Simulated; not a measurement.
**AlP: how well frozen cores do**

The same cell of AlP is computed with all-electron LAPW, frozen-core PAW and datasets made for this crystal, to set the results side by side.

The COD entry's cell or inner coordinates are ideal or old and differ from later refinements, so a difference from it is no clean test against experiment.

Program: an electronic-structure code. Level of theory: DFT PBE, scalar-relativistic. These are calculated values, not measurements.

## Step 1: The system as given

The structure is cubic, space group F-43m (No. 216). Conventional cell: a = 5.451 Å, b = 5.451 Å, c = 5.451 Å, α = 90.00°, β = 90.00°, γ = 90.00°. Al (site symmetry -43m) is surrounded by 4 P at 2.36 Å. P (site symmetry -43m) has 4 Al at 2.36 Å as nearest neighbours.

Coordinates:

```cif
data_structure
_symmetry_space_group_name_H-M 'P 1'
_symmetry_Int_Tables_number 1
_cell_length_a 3.8544
_cell_length_b 3.8544
_cell_length_c 3.8544
_cell_angle_alpha 60.000
_cell_angle_beta 60.000
_cell_angle_gamma 60.000
_cell_volume 40.49
loop_
_atom_site_label
_atom_site_type_symbol
_atom_site_fract_x
_atom_site_fract_y
_atom_site_fract_z
_atom_site_occupancy
Al1 Al 0.00000 0.00000 0.00000 1
P1 P 0.75000 0.75000 0.75000 1
```

Structure: COD 9008831, as refined from experiment and not relaxed.

Atoms are numbered in the order of the input: Al1, P2.

## Step 2: All-electron LAPW

input.yaml reads:

```yaml
crystal:
  lattice:
    - [0.0, 2.7255, 2.7255]
    - [2.7255, 0.0, 2.7255]
    - [2.7255, 2.7255, 0.0]
  atoms:
    - { symbol: Al, position: [0.0, 0.0, 0.0] }
    - { symbol: P, position: [0.75, 0.75, 0.75] }
kpoints:
  mp_grid: { grid: [13, 13, 13] }
  band_path:
    path:
      - [0.0, 0.0, 0.0]
      - [-0.5, -0.5, 0.0]
      - [-0.375, -0.375, 0.25]
      - [-0.375, 0.0, 0.375]
      - [0.0, 0.0, 0.0]
      - [0.0, 0.0, 0.5]
      - [-0.5, -0.25, 0.25]
      - [-0.5, -0.5, 0.0]
    npoints: 8
scf:
  occupations: { method: fermi_dirac, width: 0.03 }
hamiltonian:
  xc: pbe
  pseudopotentials: { kind: all_electron, lapw: { basis_error: 0.00025 } }
output:
  forces: true
  stress: true
  eigenvalues: true
  fatbands: true
  populations: true
  dos: { projected: true, de: 0.2, e_range: [-14, 8] }
```

## Step 3: Frozen-core PAW

Changes to input.yaml since step 2:

```diff
@@ -25,3 +25,3 @@
   xc: pbe
-  pseudopotentials: { kind: all_electron, lapw: { basis_error: 0.00025 } }
+  pseudopotentials: { kind: paw }
 output:
@@ -30,4 +30,5 @@
   eigenvalues: true
-  fatbands: true
+  efg: { contact_densities: true }
   populations: true
+  bader: true
   dos: { projected: true, de: 0.2, e_range: [-14, 8] }
```

## Step 4: Datasets made for this crystal

Changes to input.yaml since step 3:

```diff
@@ -25,3 +25,3 @@
   xc: pbe
-  pseudopotentials: { kind: paw }
+  pseudopotentials: { kind: all_electron, datasets: crystal }
 output:
@@ -31,4 +31 @@
   efg: { contact_densities: true }
-  populations: true
-  bader: true
-  dos: { projected: true, de: 0.2, e_range: [-14, 8] }
```

(Steps that only read results are left out.)

Q: Predict the outcome of this session. Wanted: pressure; gap; Bader charges.

As calculated:

| quantity | value |
| --- | --- |
| pressure | LAPW 2.68, PAW 2.74, crystal datasets 2.68 GPa |
| gap (LAPW) | 1.57 eV, indirect from Γ to X |
| Bader charges (PAW) | Al1 +2.11, P2 -2.11 e |

**Reading.** At this geometry the cell is under compression of 2.7 GPa, so it would expand if let go. A gap opens: 1.57 eV, indirect from Γ to X. It is the Kohn-Sham gap of a semilocal functional, which mostly lies below the gap found in experiment. A measured gap of AlP is 2.505 eV (indirect; 4.2 K; a printed reference work, data compilation); the calculated 1.57 eV misses it by -37.3 %. Semilocal functionals fall short of gaps. The calculation has no temperature and no excitons. The top eV of the valence band is mostly P 3p (80 % of the projected weight). The projection holds only the free atom's occupied shells (Al 3s, Al 3p, P 3s, P 3p in this range). In pressure, PAW differs from LAPW by +0.06 GPa and less than 0.01 eV in the gap.

**Sources of the measured values.**

A printed reference work, data compilation reports, for a bulk crystal of AlP: band gap 2.505 eV (indirect) at 4.2 K; band gap 3.62 ± 0.02 eV (an exciton energy, a little under the gap) at 77 K.

Timing: 3 timed runs behind this (inputs of 2 atoms) took 9.7 to 20 s of wall time each, on one thread (processor not recorded). The program was a development build.
